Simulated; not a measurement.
ZnSe: what 5 defects on Zn sites do to their neighbours

Host: ZnSe (zinc blende type, F-43m), a cell from the COD. Each run holds one defect in a supercell and relaxes the ions at the host's lattice; DFT with the program (plane waves and PAW, scalar-relativistic, PBE). Charged cells have a uniform background.

```
   defect  cell charge  atoms in the cell  neighbours in the host (Å)  after relaxing (Å)  change (%)  gap on the mesh (eV)
Na for Zn           -1                 54                4 Se at 2.45                2.62        +6.6                   1.3
Al for Zn           +1                 54                4 Se at 2.45                2.42        -1.2                   1.3
Ga for Zn           +1                 54                4 Se at 2.45                2.45        -0.3                   1.2
Cd for Zn            0                 54                4 Se at 2.45                2.59        +5.7                   1.3
La for Zn           +1                 54                4 Se at 2.45                   ?           ?                     ?
```

Q: Estimate the withheld values for La for Zn (+1).

A: after relaxing (Å): 2.81; change (%): +14.3; gap on the mesh (eV): 1.4. The neighbours move outwards for Na for Zn (-1), Cd for Zn and La for Zn (+1). They move inwards for Al for Zn (+1). The widest shell is that of La for Zn (+1) (+14.3 %), the tightest that of Al for Zn (+1) (-1.2 %). Over the substituted atoms the rank correlation of the mean distance with the covalent radius of the new atom is 1.00; the charge of the cells differs too.

A straight line through the other 4 rows, mean distance = 1.918 + 0.436 × covalent radius (rms miss 0.03 Å), gives 2.82 Å for covalent radius = 2.07, outside the range of the rows; the run gives 2.81 Å, no farther from the line than the rows themselves.

The perfect cells hold 54 atoms, so the defects feel their images. The atoms started on their sites, so minima off the site may be missed. Runs in which the defect rebuilt its surroundings (a neighbour moved by more than 0.75 Å, or the shell split) are left out, so the table shows the tamer cases.

Time and hardware: 5 timed runs behind this (inputs of 54 atoms) took 96 s to 4.3 min of wall time each (median 2.8 min), on 4 threads of various AMD EPYC, Arm Neoverse and Intel Xeon processors. Launch command: `dft run input.yaml --threads 4 --pin off --max-ram 8192MiB --backend cpu --events-out ev --progress --plain --runs-dir out`. The machines were shared, and the program was a development build.
